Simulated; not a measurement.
The system is ThSi2.

```
Th Si
1.0
     3.98500    0.00000    0.00000
    -1.99250    3.45111    0.00000
     0.00000    0.00000    4.22000
Th Si
1 2
Direct
  0.00000 0.00000 0.00000
  0.66667 0.33333 0.50000
  0.33333 0.66667 0.50000
```

Base run:

| Property | Result |
| --- | --- |
| Program | unnamed code |
| Functional | LDA |
| Potentials or basis | all-electron LAPW, scalar-relativistic |
| Cutoff | 212 eV |
| Density cutoff | 846 eV |
| Basis error allowed | 0.002 eV/atom |
| k mesh | 8 × 8 × 6 |
| Occupations | fermi-dirac, width 0.05 eV |
| Spin | no spin polarisation |
| Hubbard terms | Th f U = 3 eV |

Its results: band gap on the k mesh none (metal or under the smearing width); pressure 3.8 GPa.

**Question.** After a change of settings the same cell gave: band gap on the k mesh none (metal or under the smearing width); pressure 2.9 GPa. Which change was it?
A. hubbard terms from Th f U = 3 eV to none
B. hubbard terms from Th f U = 3 eV to Th f U = 2 eV
C. hubbard terms from Th f U = 3 eV to Th f U = 8 eV

**Answer.** B.

Caveats: U is the effective U less J, on atomic orbitals that reach past the spheres; spin-orbit coupling is left out, which moves the levels of the heavy elements; U without spin polarisation on a metal has little footing; the U is typed as a test and isn't derived for this compound.

Not every run made on this cell is shown here.

Timing: 8 timed runs behind this (inputs of 3 atoms) needed 3.1 to 6 s of wall time each (median 4.4 s), on 4 threads of AMD EPYC 7R13 (Zen 3) or AMD EPYC 7R43 (Zen 3). Of these: LDA single point, 3.1 s; LDA+U single point (6 runs), 4.1 to 4.7 s each. Each time covers all that its run computed. The hosts were shared with other jobs. The program was a development build.
